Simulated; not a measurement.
# Na2Se: a single-point run

Wanted: a converged single-point run for Na2Se, and a check of what comes out. The structure is shown as the input types it.

Program: an electronic-structure code. Level of theory: density functional or hybrid calculation with the settings of its input, plane waves (as first typed). These are calculated values, not measurements.

2 further runs of the same task are left out: 1 for a known fault of the program, 1 that didn't finish.

### Step 1. The system as given

The structure is cubic, space group Fm-3m (No. 225). Conventional cell: a = 6.782 Å, b = 6.782 Å, c = 6.782 Å, α = 90.00°, β = 90.00°, γ = 90.00°. Around Na (site symmetry -43m) lie 4 Se at 2.94 Å. Around Se (site symmetry m-3m) lie 8 Na at 2.94 Å.

Coordinates:

```
CELL_PARAMETERS angstrom
0.00000 3.39099 3.39099
3.39099 0.00000 3.39099
3.39099 3.39099 0.00000
ATOMIC_POSITIONS crystal
Na 0.25000 0.25000 0.25000
Na 0.75000 0.75000 0.75000
Se 0.00000 0.00000 0.00000
```

### Step 2. The run

input.yaml

```yaml
crystal:
  lattice:
    - [0.0, 3.3909887301, 3.3909887301]
    - [3.3909887301, 0.0, 3.3909887301]
    - [3.3909887301, 3.3909887301, 0.0]
  atoms:
    - { symbol: Na, position: [0.25, 0.25, 0.25] }
    - { symbol: Na, position: [0.75, 0.75, 0.75] }
    - { symbol: Se, position: [0.0, 0.0, 0.0] }
kpoints:
  mp_grid: { grid: [4, 4, 4] }
hamiltonian:
  xc: pbesol
scf:
  occupations: { method: gaussian, width: 1.5 }
  n_extra_bands: 4
output:
  forces: true
  stress: true
  eigenvalues: true
```

The run is started by

```bash
$ dft run input.yaml --threads 4 --pin off --max-ram 3686MiB --backend cpu --events-out ev --progress --plain --runs-dir out
```

**Question.** How will this run end, and is anything wrong with its input?

The run converged and reported no error. Convergence says nothing about whether the input makes sense.

In the input, scf.occupations.method is gaussian; scf.occupations.width is 1.5. The width is far wider than usual, so occupations near the Fermi level are blurred and the entropy term grows.

Run again and compare: delete scf.occupations.width (the default then holds) and set scf.occupations.method to fixed.

Run times: two timed runs behind this (inputs of 3 atoms) took 1.1 s of wall time each, on 4 threads (processor not recorded). Among them: PBEsol single point, 1.1 s. The program was a development build.
